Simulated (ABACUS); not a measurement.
Runs of ABACUS 3.10.1 on FeHO2. The structure is orthorhombic, space group Cmcm (No. 63). The conventional cell has a = 3.060 Å, b = 12.510 Å, c = 3.870 Å, α = 90.00°, β = 90.00°, γ = 90.00°. Around Fe (site symmetry m2m) lie 6 O at 1.97 to 2.13 Å. O (site symmetry m2m) has 2 H at 1.35 Å as nearest neighbours. Around O (site symmetry m2m) lie 4 Fe at 1.97 to 2.13 Å. Around H (site symmetry 2/m) lie 2 O at 1.35 Å. Measurements of this composition are mostly on another form, of space group No. 62.

| potentials or basis | cell | cutoff (eV) | SCF threshold on the density | eigensolver | gap on the mesh (eV) | pressure (GPa) | moment (μB) | largest force (eV/Å) |
| --- | --- | --- | --- | --- | --- | --- | --- | --- |
| PseudoDojo NC SR 0.4.1 PBE standard, TZDP LCAO (the cutoffs set its grid) | as given | 1361 | 1e-07 | genelpa | none | (a) | 9.17 | 3.62 |
| PseudoDojo NC SR 0.4.1 PBE standard, plane waves | as given | 1225 | 1e-08 | dav | none | -3.3 | 9.28 | 3.66 |
| PseudoDojo NC SR 0.4.1 PBE standard, DZP LCAO (the cutoffs set its grid) | as given | 1361 | 1e-07 | genelpa | none | -2.9 | 9.06 | (b) |
| PseudoDojo NC SR 0.4.1 PBE standard, DZP LCAO (the cutoffs set its grid) | atoms moved at random, drawn with an rms of 0.05 Å | 1361 | 1e-07 | genelpa | none | -3.3 | 8.98 | 3.63 |

Alike in all rows: task single point; level PBE; spin collinear, ferromagnetic start; k mesh 9 × 9 × 7; smearing fermi-dirac 0.05 eV.

Task: Estimate the missing entries.

Result: (a) -3.2; (b) 3.56.

Caveats: semilocal functionals often make such compounds metallic where correlation or magnetic order opens a gap, which also shifts bond lengths; only a ferromagnetic start was run, and an antiferromagnetic order may lie lower in energy; the atomic orbitals were generated for these runs and aren't a published set (some runs); the basis of atomic orbitals isn't converged, which shifts pressures, moduli and gaps (some runs); forces of over 1 eV/Å show positions far from the minimum, so gaps and moduli don't describe the material at rest (some runs).

A gap of «none» marks a metal or a gap under the smearing width.

Cost: 4 timed runs behind this (PBE single point; inputs of 8 atoms) took 78 s to 13 min of wall time each, on 4 MPI ranks of Intel Xeon Platinum 8259CL (Skylake/Cascade Lake) or Intel Xeon Platinum 8488C (Sapphire Rapids). Launch command: `OMP_NUM_THREADS=1 mpirun -np 4 abacus > log`. The hosts were shared with other jobs.
